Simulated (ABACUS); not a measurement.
An input for ABACUS 3.10.1 (AlAs):

File INPUT:

```
INPUT_PARAMETERS
suffix              AlAs
calculation         scf
basis_type          pw
pseudo_dir          ./
symmetry            1
dft_functional      pbe
ecutwfc             55
pseudo_rcut         10
nspin               1
nbands              14
ks_solver           dav
smearing_method     fd
smearing_sigma      0.00367493
scf_thr             1e-08
scf_nmax            100
mixing_type         broyden
mixing_beta         0.7
cal_force           1
cal_stress          1
ecutrho             440
out_chg             1
kpar                4
```

STRU

```
ATOMIC_SPECIES
As 74.9216 As.pbe-n-rrkjus_psl.0.2.UPF
Al 26.9815 Al.pbe-n-kjpaw_psl.1.0.0.UPF

LATTICE_CONSTANT
1.8897261246

LATTICE_VECTORS
0.0000000000 2.8304000000 2.8304000000
2.8304000000 0.0000000000 2.8304000000
2.8304000000 2.8304000000 0.0000000000

ATOMIC_POSITIONS
Direct

As
0.0
1
0.7500000000 0.7500000000 0.7500000000 1 1 1

Al
0.0
1
0.0000000000 0.0000000000 0.0000000000 1 1 1
```

The input KPT:

```
K_POINTS
0
Gamma
6 6 6 0 0 0
```

Potentials or basis: SSSP 1.3 efficiency PBE, plane waves.

The run is started by

```console
$ OMP_NUM_THREADS=1 mpirun -np 4 abacus > log
```

Task: What does the program do with it?

Result: The run stopped without a result. It printed:

running log:

```text
ABACUS v3.10.1

               Atomic-orbital Based Ab-initio Computation at UStc

 ------------------------------------------------------------------------------------

 READING GENERAL INFORMATION
                           global_out_dir = OUT.AlAs/
                           global_in_card = INPUT
                               pseudo_dir = ./
[... 54 lines left out ...]
                           L of projector = 1
                           L of projector = 1
 !!!!!!!!!!!!!!!!!!!!!!!!!!!!!!!!!!!!!!!!!!!!!!!!!!!!!!!!!
                         NOTICE
 !!!!!!!!!!!!!!!!!!!!!!!!!!!!!!!!!!!!!!!!!!!!!!!!!!!!!!!!!

 PAW POTENTIAL IS NOT SUPPORTED
 CHECK IN FILE : OUT.AlAs/warning.log

 !!!!!!!!!!!!!!!!!!!!!!!!!!!!!!!!!!!!!!!!!!!!!!!!!!!!!!!!!
                         NOTICE
 !!!!!!!!!!!!!!!!!!!!!!!!!!!!!!!!!!!!!!!!!!!!!!!!!!!!!!!!!
 Check in file : OUT.AlAs/warning.log
```

On the terminal:

```text
ABACUS v3.10.1

               Atomic-orbital Based Ab-initio Computation at UStc

 !!!!!!!!!!!!!!!!!!!!!!!!!!!!!!!!!!!!!!!!!!!!!!!!!!!!!!!!!
                         NOTICE
 !!!!!!!!!!!!!!!!!!!!!!!!!!!!!!!!!!!!!!!!!!!!!!!!!!!!!!!!!

 PAW POTENTIAL IS NOT SUPPORTED
 CHECK IN FILE : OUT.AlAs/warning.log

 !!!!!!!!!!!!!!!!!!!!!!!!!!!!!!!!!!!!!!!!!!!!!!!!!!!!!!!!!
                         NOTICE
 !!!!!!!!!!!!!!!!!!!!!!!!!!!!!!!!!!!!!!!!!!!!!!!!!!!!!!!!!
```

Cost: the PBE band structure behind this (2 atoms in its input) lasted 0.14 s of wall time on 4 MPI ranks of AMD EPYC 9R45 (Zen 5). The host was shared with other jobs, which can slow a run.
